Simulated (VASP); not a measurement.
# GaCl3 (C2/m) in VASP: further runs, part 2 of 2

VASP 6.6.1. Earlier steps stand in the parts before.

## Step 3: Single point, LDA

Contents of INCAR:

```
PREC     = Accurate       # precision mode
ENCUT    = 520            # plane-wave cutoff, eV
EDIFF    = 1E-6           # SCF threshold, eV
ISMEAR   = -1             # smearing method
SIGMA    = 0.1            # smearing width, eV
LREAL    = F              # projectors in reciprocal space
LASPH    = T              # aspherical terms in the spheres
NELM     = 100            # most SCF steps
ALGO     = Normal         # electronic algorithm
ISIF     = 2              # what is computed and relaxed
LWAVE    = F              # write WAVECAR
LCHARG   = F              # write CHGCAR
GGA      = CA             # functional
NBANDS   = 44             # bands
```

Contents of KPOINTS:

```
regular mesh
0
Gamma
  3 3 3
```

Contents of POSCAR:

```
GaCl3
1.0
    0.0000000000      6.8182090000      0.0000000000
    5.9419370000     -3.4091040000      0.0000000000
   -1.8510420000      3.4091040000     -5.6951790000
Cl Ga
6 2
Direct
    0.7369000000      0.0000000000      0.0000000000
    0.2631000000      0.0000000000      0.0000000000
    0.3076500000      0.1744000000      0.5591000000
    0.6923500000      0.8256000000      0.4409000000
    0.1787300000      0.5527600000      0.1953000000
    0.8212700000      0.4472400000      0.8047000000
    0.3413100000      0.9126400000      0.2300200000
    0.6586900000      0.0873600000      0.7699800000
```

Potentials or basis: VASP PAW LDA potentials, release 64 (Cl, Ga_d).

Started as:

```
> cat potpaw_LDA.64/Cl/POTCAR potpaw_LDA.64/Ga_d/POTCAR > POTCAR
> mpirun -np 1 vasp_std > vasp.out
```

OUTCAR:

```text
PREC = Accurate
   ENCUT = 520
   EDIFF = 1E-6
   ISMEAR = -1
   LREAL = F
   LASPH = T
   NELM = 100
   ISIF = 2
   GGA = CA

 ion  position               nearest neighbor table
   1  0.737  0.000  0.000-   8 2.28   7 2.28
   2  0.263  0.000  0.000-   7 2.28   8 2.28
   3  0.308  0.174  0.559-   7 2.10
   4  0.692  0.826  0.441-   8 2.10
   5  0.179  0.553  0.195-   7 2.08
   6  0.821  0.447  0.805-   8 2.08
   7  0.341  0.913  0.230-   5 2.08   3 2.10   2 2.28   1 2.28
   8  0.659  0.087  0.770-   6 2.08   4 2.10   1 2.28   2 2.28

  LATTYP: Found a base centered monoclinic cell.
 ALAT       =    11.8838740000
 B/A-ratio  =     0.5737362244
 C/A-ratio  =     0.5900573314
 COS(beta)  =    -0.5833995414

  Lattice vectors:

 A1 = (  -5.9419370000,  -3.4091050000,   0.0000000000)
 A2 = (  -5.9419370000,   3.4091040000,   0.0000000000)
 A3 = (   4.0908950000,  -0.0000000000,  -5.6951790000)

[... 173 lines left out ...]

 val. band max:       -1.3669925670   @ k =   0.0000   0.0000   0.0000
 cond. band min:       2.7477319667   @ k =   0.0000   0.0000   0.0000
 fundamental gap:      4.1147245337
 Fermi energy:         0.8455534579

 k-point     1 :       0.0000    0.0000    0.0000
  band No.  band energies     occupation
      1     -16.0697      2.00000
      2     -15.8566      2.00000
      3     -15.5318      2.00000
      4     -15.4698      2.00000
      5     -15.3989      2.00000
      6     -15.3903      2.00000
[... 459 lines left out ...]
     43       6.9024      0.00000
     44       8.0829      0.00000

------------------------ aborting loop because EDIFF is reached ----------------------------------------

  FORCE on cell =-STRESS in cart. coord.  units (eV):
  Direction    XX          YY          ZZ          XY          YZ          ZX
  --------------------------------------------------------------------------------------
  -------------------------------------------------------------------------------------
  Total        0.4893666     -0.8173898     -0.0085405      0.0000000     -0.0000000     -0.4710549
  in kB        3.3981234     -5.6758910     -0.0593048      0.0000001     -0.0000003     -3.2709683
  external PRESSURE =      -0.7790242 kB  Pullay stress =       0.0000000 kB

 VOLUME and BASIS-vectors are now :
 -----------------------------------------------------------------------------
  energy-cutoff  :      520.00
  volume of cell :      230.73
      direct lattice vectors                 reciprocal lattice vectors
     0.000000000  6.818209000  0.000000000     0.084147632  0.146666082  0.060443952
     5.941937000 -3.409104000  0.000000000     0.168295288  0.000000000 -0.054699185
    -1.851042000  3.409104000 -5.695179000     0.000000000  0.000000000 -0.175587106

 POSITION                                       TOTAL-FORCE (eV/Angst)
 -----------------------------------------------------------------------------------
      0.00000      5.02434      0.00000         0.000000      0.160376      0.000000
      0.00000      1.79387      0.00000         0.000000     -0.160376     -0.000000
      0.00136      3.40910     -3.18417         0.087009     -0.000000     -0.286695
      4.08954      3.40910     -2.51100        -0.087009      0.000000      0.286695
      2.92296      0.00000     -1.11227        -0.262416     -0.000000      0.053784
      1.16794      6.81821     -4.58291         0.262416      0.000000     -0.053784
      4.99707      0.00000     -1.31001         0.064175      0.000000      0.121775
     -0.90618      6.81821     -4.38517        -0.064175     -0.000000     -0.121775
 -----------------------------------------------------------------------------------
    total drift:                                0.000000     -0.000000      0.000000

  FREE ENERGIE OF THE ION-ELECTRON SYSTEM (eV)
  ---------------------------------------------------
  free  energy   TOTEN  =       -29.0516706363 eV

  energy  without entropy=      -29.0516706343  energy(sigma->0) =      -29.05167064
```

stdout:

```text
POSCAR found type information on POSCAR ClGa
 POSCAR found :  2 types and       8 ions
 scaLAPACK will be used
 LDA part: xc-table for (Slater(with rela. corr.)+CA(PZ))
 , standard interpolation
 POSCAR, INCAR and KPOINTS ok, starting setup
 FFT: planning ... GRIDC
 FFT: planning ... GRID_SOFT
 FFT: planning ... GRID
 WAVECAR not read
 entering main loop
```

It took 2.4 min on 1 thread of Intel Xeon Platinum 8488C (Sapphire Rapids), shared host; peak memory 0.33 GiB.

What came out:

```yaml
Free_energy: -29.0517 eV
Pressure: -0.1 GPa
Largest_force: 0.300 eV/Å
Band_gap_on_the_k_mesh: 4.11 eV, direct
```

Forces on the atoms (eV/Å):
```
Cl   0.000  0.160  0.000
Cl   0.000 -0.160  0.000
Cl   0.087  0.000 -0.287
Cl  -0.087  0.000  0.287
Cl  -0.262  0.000  0.054
Cl   0.262  0.000 -0.054
Ga   0.064  0.000  0.122
Ga  -0.064  0.000 -0.122
```

Stress tensor (GPa, compression positive):
```
 0.34  0.00 -0.33
 0.00 -0.57  0.00
-0.33  0.00 -0.01
```

Levels at points of the mesh, in eV from the valence-band top:
```
           k point  band 32  band 33  band 34  band 35  band 36  band 37
(0.00, 0.00, 0.00)    -0.09    -0.06     0.00     4.11     4.52     5.90
```

Caveat: an odd mesh through Γ misses points on the zone boundary, where band edges often lie.

## Step 4: Single point, PBE

Contents of INCAR:

```
SYSTEM = GaCl3
ALGO = Normal
EDIFF = 1E-6
ENCUT = 520
GGA = PE
ISIF = 2
ISMEAR = 0
LASPH = .True.
LCHARG = .True.
LELF = .True.
LREAL = .False.
LVHAR = .True.
LWAVE = .False.
NBANDS = 44
NELM = 100
PREC = Accurate
SIGMA = 0.025
```

Contents of KPOINTS:

```
k-points
0
Gamma
  3 3 3
  0 0 0
```

POSCAR is that of step 3.

Potentials or basis: VASP PAW PBE potentials, release 64 (Cl, Ga_d).

Started as:

```
> cat potpaw_PBE.64/Cl/POTCAR potpaw_PBE.64/Ga_d/POTCAR > POTCAR
> mpirun -np 1 vasp_std > vasp.out
```

Run time: 2.5 min. Hardware: 1 thread of Intel Xeon Platinum 8488C (Sapphire Rapids), shared host; peak memory 0.43 GiB.

It converged, with:

* Free energy: -25.4563 eV
* Pressure: 3.2 GPa
* Largest force: 0.688 eV/Å
* Band gap on the k mesh: 4.41 eV, direct

Forces in eV/Å, atoms in the order of the input:
```
Cl   0.000  0.549  0.000
Cl   0.000 -0.549  0.000
Cl   0.344  0.000 -0.596
Cl  -0.344  0.000  0.596
Cl  -0.669  0.000  0.045
Cl   0.669  0.000 -0.045
Ga   0.040  0.000  0.093
Ga  -0.040  0.000 -0.093
```

Stress tensor (GPa, compression positive):
```
 3.82  0.00 -0.39
 0.00  2.45  0.00
-0.39  0.00  3.44
```

Levels at points of the mesh, in eV from the valence-band top:
| k point | band 30 | band 31 | band 32 | band 33 | band 34 | band 35 | band 36 | band 37 | band 38 | band 39 |
| --- | --- | --- | --- | --- | --- | --- | --- | --- | --- | --- |
| (0.00, 0.00, 0.00) | -0.54 | -0.24 | -0.09 | -0.05 | 0.00 | 4.41 | 4.73 | 6.19 | 7.44 | 7.72 |

Caveat: an odd mesh through Γ misses points on the zone boundary, where band edges often lie.

## Step 5: Summary

| level | potentials or basis | smearing | gap on the mesh (eV) | pressure (GPa) | largest force (eV/Å) |
| --- | --- | --- | --- | --- | --- |
| PBE | VASP PAW PBE potentials, release 64 (Cl, Ga_d) | fermi-dirac 0.1 eV | 4.41 | 3.2 | 0.69 |
| LDA | VASP PAW LDA potentials, release 64 (Cl, Ga_d) | fermi-dirac 0.1 eV | 4.11 | -0.1 | 0.30 |
| PBE | VASP PAW PBE potentials, release 64 (Cl, Ga_d) | gaussian 0.025 eV | 4.41 | 3.2 | 0.69 |

Alike in all rows: task single point; no spin polarisation; cell as given; k mesh 3 × 3 × 3; cutoff (eV) 520.

Caveats: an odd mesh through Γ misses points on the zone boundary, where band edges often lie.

Absolute energies hang on the potentials; compare differences alone.
